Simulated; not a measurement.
**Ta: stiffness from strained cells**

How stiff is the crystal, and how unevenly? Runs: cell and atoms relaxed (PAW); reference run (PAW).

Method: DFT PBEsol, frozen-core PAW, scalar-relativistic unless said.

2 further runs of the same task are left out: 2 that didn't finish.

**Measured values to compare with.**

“Refinement of the equation of state of tantalum”, 2004, arxiv:cond-mat/0403080 quotes, for a bulk crystal of Ta: bulk modulus 194 GPa.

The runs below are set against these values where they give the same quantity.

## (1) The starting structure

Symmetry: Im-3m, No. 229, cubic system. Conventional cell: a = 3.303 Å, b = 3.303 Å, c = 3.303 Å, α = 90.00°, β = 90.00°, γ = 90.00°. Around Ta (site symmetry m-3m) lie 8 Ta at 2.86 Å.

Structure file:

```
CELL_PARAMETERS angstrom
-1.65128 1.65128 1.65128
1.65128 -1.65128 1.65128
1.65128 1.65128 -1.65128
ATOMIC_POSITIONS crystal
Ta 0.00000 0.00000 0.00000
```

Cartesian axes are those of the input's lattice vectors. The structure goes back to a database entry.

## (2) Cell and atoms relaxed, PAW

The input, input.yaml:

```yaml
crystal:
  lattice:
    - [-1.65128, 1.65128, 1.65128]
    - [1.65128, -1.65128, 1.65128]
    - [1.65128, 1.65128, -1.65128]
  atoms:
    - { symbol: Ta, position: [0.0, 0.0, 0.0] }
kpoints:
  mp_grid: { grid: [24, 24, 24] }
scf:
  occupations: { method: fermi_dirac, width: 0.1 }
hamiltonian:
  xc: pbesol
  pseudopotentials: { kind: paw }
relax:
  f_tol: 0.002
  max_steps: 80
  cell: {}
output:
  forces: true
  stress: true
```

Command:

```console
$ dft run input.yaml --threads 1 --pin off --max-ram 2048MiB --backend cpu --events-out ev --progress --plain --runs-dir out
```

Standard output:

```text
Engine: dft
Pseudopotentials: kind: paw
Pseudopotential: Ta, paw, valence charge 13, recommended cutoff 420 eV (normal), Ta.paw
Functional definition: PBEsol
  exchange = pbesol_x
  correlation = pbesol_c
Crystal: 1 atoms, lattice volume = 18.010 Å³
Basis set: ecut = 420 eV, 369 PW (Γ), exchange–correlation on 40×40×40 points (8 copies of the dense FFT grid, shifted against one another)
Bands: 11, of which v1, the nominal top of the filled ones, is band 7 counted from 1 (6 counted from 0)
Symmetry: 48 space group operations
Space group: Im-3m (ITA 229), of the structure as read, at distance tolerance 2.6e-5 Å
k-points: 413 of 13824
Non-local potential: Ta, projectors of the file, l = 0: 3, l = 1: 2, l = 2: 2, l = 3: 1
PAW form: soft (Blöchl's): semilocal exchange-correlation on the pseudo side does not see the compensation charge
PAW frozen core: Ta, regenerated for the run's functional, and the local potential with it (the file was generated under x = pbe(κ = 0.804, μ = 0.2195149727645171), c = pbe(β = 0.06672455060314922))
PAW one-centre angular grid: Ta, 590 points (default); XC on 64 Gauss nodes
Initial density: superposition of atomic densities (neutral atoms: chi_scale 0, normalization atom), corrected by the library's trained network
Initial wavefunctions: pseudopotential atomic-orbital guess
Functional: x = pbesol(κ = 0.804, μ = 0.12345679012345678), c = pbesol(β = 0.046)
SCF iter   1: F=—  HF=-9806.516677 eV  |F-HF|=—  |Δ(HF+E_count)|=         —  Δρ=2.17e-3  dr2=2.20e-4  ethr=1.77e-3  ⟨swp⟩=5.1  Hψ=25465  notcnv=0
preconditioner: auto → none  [metal: Δε(μ)=0.009 eV  Ē_g=8.326 eV  σ=0.100 eV  W_gap=0.02  n_scr=0 (ndim 8)  ℏωp=19.6 eV  f_vac=0.000  D(μ)=1.31/eV (n_scr^D=12)]
SCF iter   2: F=—  HF=-9806.516473 eV  |F-HF|=—  |Δ(HF+E_count)|=   2.04e-4  Δρ=1.01e-3  dr2=4.50e-5  ethr=1.69e-6  ⟨swp⟩=2.1  Hψ=9979  notcnv=0
SCF iter   3: F=—  HF=-9806.516513 eV  |F-HF|=—  |Δ(HF+E_count)|=   4.00e-5  Δρ=1.51e-4  dr2=1.33e-6  ethr=3.46e-7  ⟨swp⟩=1.2  Hψ=4644  notcnv=0
iter 4 did not close the SCF: its close was put off for the readings that it lacked (scf_convergence_deferred on its scf_iter line)
SCF iter   4: F=-9806.516513 eV  HF=-9806.516513 eV  |F-HF|=3.68e-8  |Δ(HF+E_count)|=   1.52e-8  Δρ=3.73e-5  dr2=7.76e-8  ethr=1.03e-8  ⟨swp⟩=2.3  Hψ=6824  notcnv=0
iter 5 did not close the SCF: its close was put off for the readings that it lacked (scf_convergence_deferred on its scf_iter line)
SCF iter   5: F=-9806.516513 eV  HF=-9806.516513 eV  |F-HF|=7.76e-9  |Δ(HF+E_count)|=   2.27e-8  Δρ=1.82e-5  dr2=1.57e-8  ethr=5.97e-10  ⟨swp⟩=1.2  Hψ=4923  notcnv=0
SCF iter   6: F=-9806.516513 eV  HF=-9806.516513 eV  |F-HF|=1.87e-10  |Δ(HF+E_count)|=   6.37e-9  Δρ=2.65e-6  dr2=4.12e-10  ethr=1.21e-10  ⟨swp⟩=2.2  Hψ=13710  notcnv=0
SCF 1 converged in 6 iterations: F = -9806.516513 eV  dr2 = 4.12e-10
relax step   1: F+E_penalty+E_count = -9806.51651291 eV  Δ(F+E_penalty+E_count) = +0.000e0 eV  max|allowed force component| = 0.000e0 eV/Å  Δτ_max = 0.0000 Å  P = -3.713 GPa  Ω = 18.010 Å³  (6 SCF iters, dr2 threshold 1.00e-7 eV, accepted)
Crystal: 1 atoms, lattice volume = 16.722 Å³
Basis set: ecut = 420 eV, 321 PW (Γ), exchange–correlation on 40×40×40 points (8 copies of the dense FFT grid, shifted against one another)
Initial density: handed on by an earlier stage of this run
Initial wavefunctions: those handed on with the density
iter 1 solved again at ethr=3.74e-6 eV; its pass at ethr=3.10e-3 eV (dr2=4.86e-4 eV) is discarded
SCF iter   1: F=—  HF=-9806.483752 eV  |F-HF|=—  |Δ(HF+E_count)|=         —  Δρ=2.09e-3  dr2=4.84e-4  ethr=3.74e-6  ⟨swp⟩=1.8  Hψ=35017  notcnv=0
preconditioner: auto → none  [metal: Δε(μ)=0.009 eV  Ē_g=8.951 eV  σ=0.100 eV  W_gap=0.02  n_scr=0 (ndim 8)  ℏωp=20.3 eV  f_vac=0.000  D(μ)=1.19/eV (n_scr^D=12)]
SCF iter   2: F=—  HF=-9806.484004 eV  |F-HF|=—  |Δ(HF+E_count)|=   2.53e-4  Δρ=7.79e-4  dr2=3.43e-5  ethr=3.73e-6  ⟨swp⟩=2.4  Hψ=6238  notcnv=0
SCF iter   3: F=—  HF=-9806.484139 eV  |F-HF|=—  |Δ(HF+E_count)|=   1.35e-4  Δρ=1.55e-4  dr2=9.49e-7  ethr=2.64e-7  ⟨swp⟩=2.0  Hψ=5550  notcnv=0
SCF iter   4: F=-9806.484146 eV  HF=-9806.484146 eV  |F-HF|=1.08e-9  |Δ(HF+E_count)|=   7.17e-6  Δρ=5.29e-6  dr2=2.77e-9  ethr=7.69e-10  ⟨swp⟩=4.9  Hψ=15265  notcnv=0
SCF 2 converged in 4 iterations: F = -9806.484146 eV  dr2 = 2.77e-9
relax step   2: F+E_penalty+E_count = -9806.48414639 eV  Δ(F+E_penalty+E_count) = +3.237e-2 eV  max|allowed force component| = 0.000e0 eV/Å  Δτ_max = 0.0000 Å  P = +12.837 GPa  Ω = 16.722 Å³  energy of the carried Pulay correction = +4.310e-4 eV  (4 SCF iters, dr2 threshold 1.00e-7 eV, rejected (line search))
Crystal: 1 atoms, lattice volume = 17.704 Å³
iter 1 solved again at ethr=3.04e-6 eV; its pass at ethr=3.10e-3 eV (dr2=3.95e-4 eV) is discarded
SCF iter   1: F=—  HF=-9806.520254 eV  |F-HF|=—  |Δ(HF+E_count)|=         —  Δρ=1.63e-3  dr2=3.32e-4  ethr=3.04e-6  ⟨swp⟩=2.6  Hψ=34856  notcnv=0
preconditioner: auto → none  [metal: Δε(μ)=0.009 eV  Ē_g=8.478 eV  σ=0.100 eV  W_gap=0.02  n_scr=0 (ndim 8)  ℏωp=19.7 eV  f_vac=0.000  D(μ)=1.28/eV (n_scr^D=12)]
SCF iter   2: F=—  HF=-9806.520397 eV  |F-HF|=—  |Δ(HF+E_count)|=   1.43e-4  Δρ=6.03e-4  dr2=2.21e-5  ethr=2.56e-6  ⟨swp⟩=2.5  Hψ=6314  notcnv=0
SCF iter   3: F=—  HF=-9806.520477 eV  |F-HF|=—  |Δ(HF+E_count)|=   7.98e-5  Δρ=1.30e-4  dr2=7.63e-7  ethr=1.70e-7  ⟨swp⟩=2.0  Hψ=5507  notcnv=0
SCF iter   4: F=—  HF=-9806.520483 eV  |F-HF|=—  |Δ(HF+E_count)|=   6.67e-6  Δρ=5.24e-6  dr2=3.55e-9  ethr=5.87e-9  ⟨swp⟩=2.1  Hψ=6111  notcnv=0
SCF iter   5: F=—  HF=-9806.520483 eV  |F-HF|=—  |Δ(HF+E_count)|=   1.36e-9  Δρ=4.45e-7  dr2=2.31e-11  ethr=2.73e-11  ⟨swp⟩=2.2  Hψ=7045  notcnv=0
SCF iter   6: F=-9806.520483 eV  HF=-9806.520483 eV  |F-HF|=7.28e-12  |Δ(HF+E_count)|=  7.28e-12  Δρ=3.46e-8  dr2=8.48e-14  ethr=1.00e-12  ⟨swp⟩=5.1  Hψ=16270  notcnv=0
SCF 3 converged in 6 iterations: F = -9806.520483 eV  dr2 = 8.48e-14
relax step   3: F+E_penalty+E_count = -9806.52048338 eV  Δ(F+E_penalty+E_count) = -3.970e-3 eV  max|allowed force component| = 0.000e0 eV/Å  Δτ_max = 0.0000 Å  P = -0.292 GPa  Ω = 17.704 Å³  energy of the carried Pulay correction = +9.956e-5 eV  (6 SCF iters, accepted)
Crystal: 1 atoms, lattice volume = 17.680 Å³
iter 1 solved again at ethr=3.48e-9 eV; its pass at ethr=3.10e-3 eV (dr2=4.52e-7 eV) is discarded
SCF iter   1: F=—  HF=-9806.520513 eV  |F-HF|=—  |Δ(HF+E_count)|=         —  Δρ=3.85e-5  dr2=1.77e-7  ethr=3.48e-9  ⟨swp⟩=2.7  Hψ=31450  notcnv=0
preconditioner: auto → none  [metal: Δε(μ)=0.008 eV  Ē_g=8.484 eV  σ=0.100 eV  W_gap=0.02  n_scr=0 (ndim 8)  ℏωp=19.7 eV  f_vac=0.000  D(μ)=1.28/eV (n_scr^D=12)]
SCF iter   2: F=-9806.520514 eV  HF=-9806.520514 eV  |F-HF|=4.43e-8  |Δ(HF+E_count)|=   1.49e-6  Δρ=1.46e-5  dr2=1.27e-8  ethr=7.69e-10  ⟨swp⟩=2.7  Hψ=16008  notcnv=0
SCF 4 converged in 2 iterations: F = -9806.520514 eV  dr2 = 1.27e-8
relax step   4: F+E_penalty+E_count = -9806.52051417 eV  Δ(F+E_penalty+E_count) = -3.080e-5 eV  max|allowed force component| = 0.000e0 eV/Å  Δτ_max = 0.0000 Å  P = -0.004 GPa  Ω = 17.680 Å³  energy of the carried Pulay correction = +1.076e-4 eV  (2 SCF iters, dr2 threshold 1.00e-7 eV, accepted)
Initial wavefunctions: pseudopotential atomic-orbital guess (no wavefunctions were taken with the density)
iter 1 solved again at ethr=4.50e-8 eV; its pass at ethr=3.10e-3 eV (dr2=5.85e-6 eV) is discarded
SCF iter   1: F=—  HF=-9806.520412 eV  |F-HF|=—  |Δ(HF+E_count)|=         —  Δρ=2.34e-5  dr2=1.89e-8  ethr=4.50e-8  ⟨swp⟩=3.1  Hψ=38173  notcnv=0
SCF iter   2: F=—  HF=-9806.520413 eV  |F-HF|=—  |Δ(HF+E_count)|=   1.42e-6  Δρ=1.13e-5  dr2=3.03e-9  ethr=1.45e-10  ⟨swp⟩=2.6  Hψ=6987  notcnv=0
SCF iter   3: F=—  HF=-9806.520413 eV  |F-HF|=—  |Δ(HF+E_count)|=   1.37e-8  Δρ=9.97e-7  dr2=8.06e-11  ethr=2.33e-11  ⟨swp⟩=2.6  Hψ=7441  notcnv=0
SCF iter   4: F=-9806.520413 eV  HF=-9806.520413 eV  |F-HF|=1.82e-12  |Δ(HF+E_count)|=  6.55e-11  Δρ=1.81e-7  dr2=1.53e-12  ethr=1.00e-12  ⟨swp⟩=5.7  Hψ=17080  notcnv=0
SCF 5 converged in 4 iterations: F = -9806.520413 eV  dr2 = 1.53e-12
relax step   5: F+E_penalty+E_count = -9806.52041303 eV  Δ(F+E_penalty+E_count) = +1.011e-4 eV  max|allowed force component| = 0.000e0 eV/Å  Δτ_max = 0.0000 Å  P = -0.012 GPa  Ω = 17.680 Å³  stress off target by 1.15e-2 GPa  SCF on the basis re-selected at this cell (its energy is not comparable with the rows above)  (4 SCF iters)
basis re-selected at this cell: Δ(F+E_penalty+E_count) = +1.011e-4 eV, ΔP = -0.008 GPa vs the last step (what re-selecting the basis moved, of the pressure what is left beyond the Pulay correction that the steps carried, after the strain that the cell walked since its last selection, with what the two solves' SCF thresholds leave and, on support functions, any second-order correction that the steps lacked; it is no measure of the basis error at this ecutwfc). This SCF's stress stands 1.15e-2 GPa from its target on what of the cell is left free (relax.cell.stress_tol is 5.00e-2 GPa) and its largest allowed force component is 0.00e0 eV/Å (relax.f_tol is 2.00e-3 eV/Å): within both
SCF converged after 4 iterations
Free energy (F): -9806.520413 eV
Harris-Foulkes:  -9806.520413 eV  (|F-HF|=1.82e-12)
Internal energy: -9806.477988 eV  (E = F + TS)
E sigma→0 (E₀):  -9806.499200 eV
Entropy (-TS):   -0.042425 eV (-42.425 meV/atom)
Fermi energy:    18.873379 eV
--- Per-component energies (eV) ---
  E_band       = -99.910279
  E_kinetic    = 366.727582
  E_local      = -539.460696  (includes V_loc(G=0)·N_el)
  E_nonlocal   = 17.779237
  E_hartree    = 187.211157
  E_xc         = -217.153319
  E_vxc        = -204.034406  (∫ρ·V_xc dr)
  E_paw        = -8272.676346  (= ΣΔE_a)
  E_vpaw       = -115.344445  (= ΣTr[D̂ρ^β])
  E_aug_tail   = 0.000138  (compensation charges beyond the density's cutoff)
  E_ewald      = -1349.119388
  E_core_change = 0.213646  (= ΣΔE_core)
  E_smearing   = -0.042425  (= −TS)
  E_closure    = 0.000000  (closes the sum)
  Σ components = -9806.520413   (vs F -9806.520413, Δ=0.00e0)
--- Forces (eV/Å), atoms counted from 1 ---
  atom   1  Ta    -0.00000000     0.00000000     0.00000000
  max |Σ_I F_I| component: 5.34e-32 eV/Å
--- Stress (GPa, compression-positive) ---
       -0.011505       0.000000      -0.000000
       -0.000000      -0.011505      -0.000000
        0.000000       0.000000      -0.011505
  P = ⅓ Tr σ = -0.0115 GPa (-0.115 kbar)
--- Relaxed structure (4 steps of the walk, 3 accepted, 1 SCFs on fresh bases) ---
  F+E_penalty+E_count = -9806.52041303 eV   max|allowed force component| = 0.000e0 eV/Å   (the final SCF, on the basis selected at the relaxed cell)
  cell:  # Å, volume = 17.6797 Å³
    - [-1.6411113354648903, 1.6411113354648903, 1.6411113354648903]
    - [1.6411113354648903, -1.6411113354648903, 1.6411113354648903]
    - [1.6411113354648903, 1.6411113354648903, -1.6411113354648903]
  atoms:
    - { symbol: Ta, position: [0.0, 0.0, 0.0] }
```

Wall time 19 s (1 thread of Arm Neoverse V1, shared host); peak memory 0.37 GiB.

Step by step:

```csv
step,energy from step 1 (eV/cell),largest force component (eV/Å),pressure (GPa),volume (Å³)
1,0.0000,0.0000,-3.71,18.01
2x,0.0324,0.0000,12.84,16.72
3,-0.0040,0.0000,-0.29,17.70
4,-0.0040,0.0000,0.00,17.68
5,-0.0039,0.0000,-0.01,17.68
```

Step 1 is the start. Step 5 repeats the geometry before on a plane-wave basis chosen anew for that cell, so the energy can jump there without any move; the table keeps such jumps. 1 step was tried and not accepted (marked x).

| input's cell | before | after | change |
| --- | --- | --- | --- |
| a (Å) | 2.860 | 2.842 | -0.6 % |
| b (Å) | 2.860 | 2.842 | -0.6 % |
| c (Å) | 2.860 | 2.842 | -0.6 % |
| volume (Å³/atom) | 18.01 | 17.68 | -1.8 % |

[end of part 1 of 2]
